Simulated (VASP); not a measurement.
AgI, 2 atoms in the cell. Symmetry: Fm-3m, No. 225, cubic system. The conventional cell has a = 6.169 Å, b = 6.169 Å, c = 6.169 Å, α = 90.00°, β = 90.00°, γ = 90.00°. I (site symmetry m-3m) is surrounded by 6 Ag at 3.08 Å. Ag (site symmetry m-3m) is surrounded by 6 I at 3.08 Å. Measurements of this composition are mostly on another form, of space group No. 229.

```yaml
Program: VASP 6.6.1
Task: single point
Functional: HSE06
Potentials_or_basis: VASP PAW PBE potentials, release 64 (I, Ag)
Cutoff: 520 eV
k_mesh: 6 × 6 × 6
Occupations: gaussian, width 0.02 eV
Spin: spin-orbit coupling, no magnetisation
Ladder: free
Grid_for_exact_exchange_PRECFOCK: Fast
Screening_parameter: 0.2 1/A
Further_INCAR_settings: ALGO = Normal; EDIFF = 1e-06
```

Potentials or basis: VASP PAW PBE potentials, release 64 (I, Ag).

Command:

```sh
$ cat potpaw_PBE.64/I/POTCAR potpaw_PBE.64/Ag/POTCAR > POTCAR
$ cp INCAR.step1 INCAR
$ mpirun -np 4 vasp_ncl > vasp.out
$ cp INCAR.step2 INCAR
$ mpirun -np 4 vasp_ncl > vasp.out
```

Hardware: 4 MPI ranks on Intel(R) Xeon(R) 6975P-C (Granite Rapids), on a shared host.

**Question.** How long does it take, and how much memory?

**Answer.** It took 12 min on 4 MPI ranks on Intel(R) Xeon(R) 6975P-C (Granite Rapids), on a shared host, peak memory 0.44 GiB a rank. Counts: scf iterations 8, k points 16.
